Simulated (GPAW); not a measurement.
# ZrO2 (Fm-3m) in GPAW: further runs, part 2 of 2

GPAW 26.7.0.

## (3) Single point, RPBE

Input file run.py:

```python
from ase.dft.bandgap import bandgap
from ase.io import read, write
from ase.units import GPa
from gpaw import GPAW, PW

atoms = read('POSCAR')

calc = GPAW(mode=PW(800),
            xc='RPBE',
            kpts={'size': (9, 9, 9), 'gamma': True},
            occupations={'name': 'methfessel-paxton', 'order': 0, 'width': 0.05},
            nbands=24,
            convergence={'density': 1e-05, 'energy': 1e-05},
            maxiter=150,
            txt='gpaw.txt')
atoms.calc = calc
energy = atoms.get_potential_energy()
forces = atoms.get_forces()
stress = atoms.get_stress()
calc.write('gs.gpw')
write('result.traj', atoms)
print(f'Energy: {energy:.6f} eV')
print('Forces (eV/A):')
print(forces.round(4))
print('Stress (GPa):', (stress / GPa).round(3))
print('Fermi level:', round(calc.get_fermi_level(), 4), 'eV')
print(f'Gap: {bandgap(calc)[0]:.4f} eV, direct: {bandgap(calc, direct=True)[0]:.4f} eV')
```

Input file POSCAR:

```
ZrO2
1.0
    0.0000000000      2.5450727058      2.5450727058
    2.5450727058      0.0000000000      2.5450727058
    2.5450727058      2.5450727058      0.0000000000
Zr O
1 2
Direct
    0.0000000000      0.0000000000      0.0000000000
    0.7500000000      0.7500000000      0.7500000000
    0.2500000000      0.2500000000      0.2500000000
```

Potentials or basis: the program's PAW data sets (release 1.2.1) made for this functional, pw.

Command:

```
> OMP_NUM_THREADS=1 python run.py
```

gpaw.txt:

```text
__  _  _
 | _ |_)|_||  |
 |__||  | ||/\| - 26.7.0

Input parameters:
  mode=PW(ecut=800.0),
  convergence={'density': 1e-05, 'energy': 1e-05},
  kpts=MonkhorstPack(size=(9, 9, 9), gamma=True),
  maxiter=150,
  nbands=24,
  occupations=Occupations(name='methfessel-paxton', order=0, width=0.05),
  xc=XC(name='RPBE')

Diagonalizing LCAO Hamiltonian
Converting LCAO to pw mode

                   O

           O

       Zr

Atoms  # Å, Bohr magnetons
|   | symbol |        x |        y |        z |    initial magnetic moments |
|---|--------|----------|----------|----------|-----------------------------|
| 0 |     Zr | 0.000000 | 0.000000 | 0.000000 | ( 0.0000,  0.0000,  0.0000) |
| 1 |      O | 3.817609 | 3.817609 | 3.817609 | ( 0.0000,  0.0000,  0.0000) |
| 2 |      O | 1.272536 | 1.272536 | 1.272536 | ( 0.0000,  0.0000,  0.0000) |

Unit cell  # Å
| periodic |        x |        y |        z |  lengths |    angles |
|----------|----------|----------|----------|----------|-----------|
|      yes | 0.000000 | 2.545073 | 2.545073 | 3.599276 | 60.000000 |
|      yes | 2.545073 | 0.000000 | 2.545073 | 3.599276 | 60.000000 |
|      yes | 2.545073 | 2.545073 | 0.000000 | 3.599276 | 60.000000 |

Number of symmetries: 48
Symmetry operations  # r_c * U_cc + t_c -> r_c
|    | kind |            matrix            |
|----|------|------------------------------|
|  0 |  σ   |  1, 0, 0,  1, 0,-1,  1,-1, 0 |
|  1 |  C2  |  1, 0, 0,  1,-1, 0,  1, 0,-1 |
|  2 |  E   |  1, 0, 0,  0, 1, 0,  0, 0, 1 |
|  3 |  σ   |  1, 0, 0,  0, 0, 1,  0, 1, 0 |
|  4 |  C4  |  1, 0,-1,  1, 0, 0,  1,-1, 0 |
|  5 |  S6  |  1, 0,-1,  1,-1, 0,  1, 0, 0 |
|  6 |  σ   |  1, 0,-1,  0, 1,-1,  0, 0,-1 |
|  7 |  C3  |  1, 0,-1,  0, 0,-1,  0, 1,-1 |
|  8 |  S6  |  1,-1, 0,  1, 0, 0,  1, 0,-1 |
|  9 |  C4  |  1,-1, 0,  1, 0,-1,  1, 0, 0 |
| 10 |  C3  |  1,-1, 0,  0,-1, 1,  0,-1, 0 |
| 11 |  σ   |  1,-1, 0,  0,-1, 0,  0,-1, 1 |
| 12 |  σ   |  0, 1, 0,  1, 0, 0,  0, 0, 1 |
| 13 |  C4  |  0, 1, 0,  0, 1,-1, -1, 1, 0 |
| 14 |  C3  |  0, 1, 0,  0, 0, 1,  1, 0, 0 |
| 15 |  S6  |  0, 1, 0, -1, 1, 0,  0, 1,-1 |
| 16 |  C2  |  0, 1,-1,  1, 0,-1,  0, 0,-1 |
| 17 |  σ   |  0, 1,-1,  0, 1, 0, -1, 1, 0 |
| 18 |  S4  |  0, 1,-1,  0, 0,-1,  1, 0,-1 |
| 19 |  C4  |  0, 1,-1, -1, 1, 0,  0, 1, 0 |
| 20 |  C3  |  0, 0, 1,  1, 0, 0,  0, 1, 0 |
| 21 |  σ   |  0, 0, 1,  0, 1, 0,  1, 0, 0 |
| 22 |  S6  |  0, 0, 1,  0,-1, 1, -1, 0, 1 |
| 23 |  C4  |  0, 0, 1, -1, 0, 1,  0,-1, 1 |
| 24 |  S4  |  0, 0,-1,  1, 0,-1,  0, 1,-1 |
| 25 |  C3  |  0, 0,-1,  0, 1,-1,  1, 0,-1 |
| 26 |  C2  |  0, 0,-1,  0,-1, 0, -1, 0, 0 |
| 27 |  S6  |  0, 0,-1, -1, 0, 0,  0,-1, 0 |
| 28 |  S4  |  0,-1, 1,  1,-1, 0,  0,-1, 0 |
| 29 |  C4  |  0,-1, 1,  0, 0, 1, -1, 0, 1 |
| 30 |  C2  |  0,-1, 1,  0,-1, 0,  1,-1, 0 |
| 31 |  σ   |  0,-1, 1, -1, 0, 1,  0, 0, 1 |
| 32 |  C3  |  0,-1, 0,  1,-1, 0,  0,-1, 1 |
| 33 |  S6  |  0,-1, 0,  0, 0,-1, -1, 0, 0 |
| 34 |  S4  |  0,-1, 0,  0,-1, 1,  1,-1, 0 |
| 35 |  C2  |  0,-1, 0, -1, 0, 0,  0, 0,-1 |
| 36 |  C2  | -1, 1, 0,  0, 1, 0,  0, 1,-1 |
| 37 |  S6  | -1, 1, 0,  0, 1,-1,  0, 1, 0 |
| 38 |  S4  | -1, 1, 0, -1, 0, 1, -1, 0, 0 |
| 39 |  C3  | -1, 1, 0, -1, 0, 0, -1, 0, 1 |
| 40 |  S6  | -1, 0, 1,  0, 0, 1,  0,-1, 1 |
| 41 |  C2  | -1, 0, 1,  0,-1, 1,  0, 0, 1 |
| 42 |  C3  | -1, 0, 1, -1, 1, 0, -1, 0, 0 |
| 43 |  S4  | -1, 0, 1, -1, 0, 0, -1, 1, 0 |
| 44 |  C2  | -1, 0, 0,  0, 0,-1,  0,-1, 0 |
| 45 |  i   | -1, 0, 0,  0,-1, 0,  0, 0,-1 |
| 46 |  σ   | -1, 0, 0, -1, 1, 0, -1, 0, 1 |
| 47 |  C2  | -1, 0, 0, -1, 0, 1, -1, 1, 0 |

BZ-sampling:
  Number of BZ points: 729
  Number of IBZ points: 35

  Monkhorst-Pack size: [9, 9, 9]
  Monkhorst-Pack shift: [0, 0, 0]

K-points  # in reciprocal-cell coordinates
|     |                                coordinates |     weight |
|-----|--------------------------------------------|------------|
|   0 | (  0.00000000,   0.00000000,   0.00000000) | 0.00137174 |
|   1 | (  0.11111111,   0.11111111,   0.00000000) | 0.00823045 |
|   2 | (  0.11111111,   0.11111111,   0.11111111) | 0.01097394 |
|   3 | (  0.22222222,   0.11111111,   0.11111111) | 0.01646091 |
|   4 | (  0.22222222,   0.22222222,   0.00000000) | 0.00823045 |
|   5 | (  0.22222222,   0.22222222,   0.11111111) | 0.03292181 |
|   6 | (  0.22222222,   0.22222222,   0.22222222) | 0.01097394 |
|   7 | (  0.33333333,   0.22222222,   0.11111111) | 0.03292181 |
|   8 | (  0.33333333,   0.22222222,   0.22222222) | 0.03292181 |
|   9 | (  0.33333333,   0.33333333,  -0.33333333) | 0.01646091 |
| ... |                                            |            |
|  34 | (  0.44444444,   0.44444444,   0.44444444) | 0.01097394 |

Plane wave coefficients: 1719
Cutoff: 800.0 eV

Spin-components: 1 (collinear spins)
Bands:           24
Projectors:      16
Spin-degeneracy: 2
Datatype:        complex128

Parallelization:
  kpt:    1
  domain: 1
  band:   1

Density:
  Valence electrons: 24.0
  Components: 1
  Grid points: [24 24 24]
  Charge: 0.0  # |e|

Potential:
  Grid points: [24 24 24]

species:
  Zr:
    name:    Zirconium
    Z:       40.0
    valence: 12
    core:    28
    charge:  0.0  # [|e|]
    compensation charges:
      type: gauss
      rc: 0.40  # [Å]
      lmax: 2
    cutoffs:
      filter: 2.39  # [Å]
      core: 1.59  # [Å]
    projectors
    | kind |    occ | energy [eV] | rcut [Å] |
    |------|--------|-------------|----------|
    |   4s |  2.000 |     -54.482 |    1.323 |
    |   5s |  2.000 |      -4.384 |    1.323 |
    |   4p |  6.000 |     -32.476 |    1.334 |
    |   5p |  0.000 |      -1.468 |    1.334 |
    |   4d |  2.000 |      -3.570 |    1.244 |
    |    d |        |      23.642 |    1.244 |

    Using partial waves for Zr as LCAO basis

  O:
    name:    Oxygen
    Z:       8.0
    valence: 6
    core:    2
    charge:  0.0  # [|e|]
    compensation charges:
      type: gauss
      rc: 0.21  # [Å]
      lmax: 2
    cutoffs:
      filter: 1.17  # [Å]
      core: 0.83  # [Å]
    projectors
    | kind |    occ | energy [eV] | rcut [Å] |
    |------|--------|-------------|----------|
    |   2s |  2.000 |     -24.041 |    0.688 |
    |   2p |  4.000 |      -8.984 |    0.598 |
    |    s |        |       3.170 |    0.688 |
    |    p |        |      18.228 |    0.598 |
    |    d |        |       0.000 |    0.619 |

    Using partial waves for O as LCAO basis

Reference energy: -101986.757761  # eV

eigensolver:
  PPCG
  Converge bands: occupied
  niter=2

density mixing:
  MSR1-Mixer
  Pratt-step length: 0.05
  Maximum mixing coefficient: 0.75
  Old densities: 10
  SVD Regularization: 0.005
  Good broyden scale: 1.0
  Trust region scale: 1.0
  Backstep threshold: 4.0
  History deletion threshold: 6.0
  Fourier metric: weight=20.0, sigma=0.015

occupation numbers:
  Methfessel-Paxton:
    width: 0.0500  # eV
    order: 0

poisson solver:
  ecut: 6400.0  # eV

xc functional:
  name: RPBE with 2 nearest neighbor stencil

convergence criteria:
- Maximum integral of absolute [dens]ity change: 1e-05 electrons / valence electron
- Maximum [total energy] change in last 3 cyles: 1e-05 eV / valence electron
- Maximum integral of absolute [eigenst]ate change: 4e-08 eV^2 / valence electron
maximum number of iterations: 150

SCF iterations
|iter     | |      energy | eigst |  dens |
|---------|-|-------------|-------|-------|
|iter:   1| |  -30.729659 | +0.10 |       |
|iter:   2| |  -29.554176 | -1.65 | -0.80 |
|iter:   3| |  -26.616093 | -0.83 | -0.86 |
|iter:   4| |  -26.620879 | -2.56 | -1.45 |
|iter:   5| |  -26.643865 | -2.75 | -1.69 |
|iter:   6| |  -26.643315 | -4.12 | -2.69 |
|iter:   7| |  -26.643386 | -5.48 | -3.26 |
|iter:   8| |  -26.643406c| -6.19 | -3.61 |
|iter:   9| |  -26.643406c| -7.89c| -4.50 |
|iter:  10| |  -26.643406c| -8.09c| -5.02c|

Converged in 10 steps
Energy contributions relative to reference atoms: (reference = -101986.757761)

Energy contributions:
  Kinetic:          27.092497
  Coulomb:         -30.744878
  Zero:              0.648813
  External:          0.000000
  Xc:              -23.639838
  Entropy:          -0.000000
  Spinorbit:         0.000000
  ----------------------------
  Free energy:     -26.643406
  Extrapolated:    -26.643406

dipole moment: (-18.599350, -18.599350, -18.599350)  # |e|*Ang

Fermi level: 8.856
Eigenvalues  # (at kpt = [0.000, 0.000, 0.000])
| band index |      eig [eV] | occ [0-2] |
|------------|---------------|-----------|
|          0 |       -39.895 |     2.000 |
|        ... |               |           |
|          4 |        -9.968 |     2.000 |
|          5 |        -7.442 |     2.000 |
|          6 |         3.078 |     2.000 |
|          7 |         3.078 |     2.000 |
|          8 |         3.078 |     2.000 |
|          9 |         7.754 |     2.000 |
[... 8 lines left out ...]
|         18 |        22.837 |     0.000 |
|         19 |        22.837 |     0.000 |
|        ... |               |           |
|         23 |        32.019 |     0.000 |

Gap: 3.446 eV
Transition (v -> c):
  (s=0, k=29, n=11, [0.44, 0.44, -0.11]) -> (s=0, k=0, n=12, [0.00, 0.00, 0.00])
Direct/indirect transitions are different
Direct gap: 3.923 eV
Transition at: (s=0, k=0, n=11, [0.00, 0.00, 0.00])

Forces  # eV/Ang
|        x |       y |        z |
|----------|---------|----------|
|  0.00000 | 0.00000 | -0.00000 |  # Zr   0
| -0.00000 | 0.00000 |  0.00000 |  # O    1
|  0.00000 | 0.00000 |  0.00000 |  # O    2

Stress tensor  # eV/Ang^3
|         x |         y |         z |
|-----------|-----------|-----------|
| -0.043012 |  0.000000 |  0.000000 |
|  0.000000 | -0.043012 | -0.000000 |
|  0.000000 | -0.000000 | -0.043012 |

# Writing to gs.gpw (mode='')
```

Results:

* Free energy: -26.6434 eV
* Pressure: 6.9 GPa
* Band gap on the k mesh: 3.45 eV, indirect (least direct gap 3.92 eV)

Caveat: an odd mesh through Γ misses points on the zone boundary, where band edges often lie.
